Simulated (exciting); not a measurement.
# NbW: equation of state with PBEsol

NbW:

```
W Nb
1.0
     1.61743   -2.27363    0.00000
     1.61743    2.27363    0.00000
     0.00000    0.00000    4.59849
W Nb
1 1
Direct
  0.50000 0.50000 0.50000
  0.00000 0.00000 0.00000
```

The cell comes from a database or a generator and needn't be the stable form of this composition.

| Item | Value |
| --- | --- |
| Program | exciting sodium |
| Task | equation of state |
| Functional | PBEsol |
| Potentials or basis | all-electron LAPW+lo, shipped species files, valence relativity iora* |
| rgkmax | 9 |
| k mesh | 10 × 10 × 6 |
| Occupations | fermi-dirac, width 0.05 eV |
| Spin | no spin polarisation |

The equilibrium volume is 16.45 Å³/atom. The bulk modulus at fixed shape and positions is 251 GPa and the pressure derivative of the bulk modulus is 4.2.

Energy against volume, from the lowest point:
| volume (Å³/atom) | energy (meV/atom) |
| --- | --- |
| 15.896 | 14.59 |
| 16.234 | 1.40 |
| 16.572 | 0.00 |
| 16.911 | 9.04 |
| 17.249 | 27.40 |
| 17.587 | 54.33 |
| 17.925 | 88.85 |

Caveat: the cell was scaled at fixed shape and fractional positions, which overstates the stiffness of a crystal with free parameters, most of all of layers and chains. Spin-orbit coupling is left out, which matters for the levels of W.
